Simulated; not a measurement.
HfOs under pressure: fit and missing row

HfOs, Pm-3m, a = 3.261 Å. The structure is a COD entry; whether it is the stable form wasn't checked. The program: PBE, PAW, 420 eV, Γ-centred 14×14×14 mesh on 2 atoms, Gaussian smearing 0.10 eV; no spin polarisation. Cell and atoms are relaxed at each pressure, and no other structure is tried, so the rows at high pressure may lie past a change of phase.

| V (Å³/atom) | P (GPa) |
| --- | --- |
| 13.576 | 89.98 |
| 14.758 | 49.97 |
| ? | 24.99 |
| 16.509 | 12.00 |
| 17.031 | 4.04 |
| 17.257 | 0.96 |
| 17.333 | -0.02 |
| 17.413 | -1.03 |

**Question.** Take V0 = 17.333 Å³/atom, count pressures from its P0 = -0.02 GPa, fit the third-order Birch–Murnaghan form to the other rows, and predict the missing volume.

**Answer.** With the Eulerian strain f = ½[(V0/V)^(2/3) − 1] and y = (P − P0)/[3f(1 + 2f)^(5/2)], the form is the line y = B0 + 1.5 B0 (B0′ − 4) f. Rows (f, y): 0.08844, 225.8; 0.05659, 225.2; 0.01650, 223.9; 0.00589, 223.1; 0.00147, 220.6; -0.00153, 221.7. Means f = 0.02789, y = 223.38; Σ(Δf)² = 0.006667, ΣΔfΔy = 0.3219; the slope is their ratio. y = 222.0 + 48.28 f GPa, so B0 = 222.0 GPa and B0′ = 4 + 2 × (48.28)/(3 × 222.0) = 4.14. P = 24.99 GPa is met at f = 0.03194 (y = 223.54), so V = V0 (1 + 2f)^(−3/2) = 15.795 Å³/atom. The run gave 15.799 Å³/atom, so the fit is 0.004 Å³/atom too low, within twice the rms miss on the fitted rows (0.003 Å³/atom).

Spin–orbit coupling is left out, which can shift energies with elements as heavy as these.

Cost: 8 of the runs behind this (inputs of 2 atoms) needed 11 to 91 s of wall time each (median 20 s), on one thread of Intel Xeon at 2.5 GHz (Skylake/Cascade Lake), where recorded. For example: PBE cell relaxation, 91 s. Launch command of the longest: `dft run input.yaml --threads 1 --pin off --max-ram 2560MiB --backend cpu --events-out ev --progress --plain --runs-dir out`. Some hosts were shared with other jobs. The program was a development build.
